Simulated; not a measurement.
The calculation used an electronic-structure code, DFT PBEsol, scalar-relativistic, plane waves, PAW.

Plane waves to 420 eV, a k mesh through Γ of 4×4×8 on the computed 7-atom cell and Gaussian smearing (0.02 eV); no spin polarisation.

Structure with the computed forces (eV/Å) in the last three columns:

```xyz
7
Lattice="7.0894 0.0000 0.0000 0.0000 7.0894 0.0000 0.0000 0.0000 4.3748" Properties=species:S:1:pos:R:3:forces:R:3 pbc="T T T" pressure_GPa=1.07
K     0.0000    3.5447    2.1874    0.0000    0.0000    0.0000
K     3.5447    0.0000    2.1874    0.0000    0.0000    0.0000
Pd    0.0000    0.0000    0.0000    0.0000    0.0000    0.0000
Cl    1.5740    1.5740    0.0000    0.7070    0.7070    0.0000
Cl    5.5154    1.5740    0.0000   -0.7070    0.7070    0.0000
Cl    5.5154    5.5154    0.0000   -0.7070   -0.7070    0.0000
Cl    1.5740    5.5154    0.0000    0.7070   -0.7070    0.0000
```

Stress tensor (GPa, compression positive):

```
 2.34  0.00  0.00
 0.00  2.34  0.00
 0.00  0.00 -1.49
```

Run time: the PBEsol single point behind this (7 atoms in its input) needed 11 s of wall time on one thread (processor not recorded). Launch command: `dft run input.yaml --threads 1 --pin off --max-ram 2560MiB --backend cpu --events-out ev --progress --plain --runs-dir out`. The program was a development build.
